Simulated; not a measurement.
LaBiS2O:

```xyz
10
Lattice="4.0555 0.0000 0.0000 0.0000 4.0555 0.0000 0.0000 0.0000 14.1733" Properties=species:S:1:pos:R:3 pbc="T T T"
Bi    2.0277    0.0000    1.8741
Bi    0.0000    2.0277   12.2992
La    0.0000    2.0277    5.8430
La    2.0277    0.0000    8.3302
S     2.0277    0.0000    4.3909
S     0.0000    2.0277    9.7824
S     0.0000    2.0277    1.5588
S     2.0277    0.0000   12.6145
O     2.0277    2.0277    7.0866
O     0.0000    0.0000    7.0866
```

The cell is a database's computed one.

- Program: an electronic-structure code
- Task: relaxation of cell and atoms
- Functional: BLYP
- Potentials or basis: built-in PAW
- Cutoff: 420 eV (not typed: the program's choice for these potentials)
- k mesh: 7 × 7 × 2
- Occupations: fermi-dirac, width 0.05 eV
- Spin: no spin polarisation

At the start: volume 23.31 Å³/atom.

Problem. Where does the relaxation end?

Solution. It ends after 9 steps and the volume is 24.93 Å³/atom (+6.9 %); space group P4/nmm (No. 129, to 0.05 Å).

The path:
```csv
step,energy change (eV),largest force (eV/Å),volume (Å³)
1,0.0000,0.3996,233.11
2,-0.1655,0.1087,247.29
3,-0.1695,0.0940,248.01
4,-0.1708,0.0147,248.20
5,-0.1709,0.0071,248.46
6,-0.1896,0.0075,248.46
7,-0.1890,0.0057,249.60
8,-0.1893,0.0052,249.31
9,-0.1901,0.0051,249.31
```

Final structure:
```
Bi La S O
1.0
     4.11507    0.00000    0.00000
     0.00000    4.11507    0.00000
     0.00000    0.00000   14.72248
Bi La S O
2 2 4 2
Cartesian
  2.0575 0.0000 2.0077
  0.0000 2.0575 12.7148
  0.0000 2.0575 6.1003
  2.0575 0.0000 8.6221
  2.0575 0.0000 4.5575
  0.0000 2.0575 10.1650
  0.0000 2.0575 1.5895
  2.0575 0.0000 13.1329
  2.0575 2.0575 7.3612
  0.0000 0.0000 7.3612
```

Caveat: the plane-wave basis is chosen anew once the cell has moved, so the energies of steps on either side of that aren't comparable; the PAW data sets come from PBE, with cores solved anew for the run's functional, which leaves a small shift of forces and pressure.

The BLYP cell relaxation behind this (10 atoms in its input) needed 68 s of wall time on 4 threads of Arm Neoverse V2, with a peak memory of 0.81 GiB. Launch command: `dft run input.yaml --threads 4 --pin off --max-ram 11264MiB --backend cpu --events-out ev --progress --plain --runs-dir out`. The host was shared with other jobs. The program was a development build.
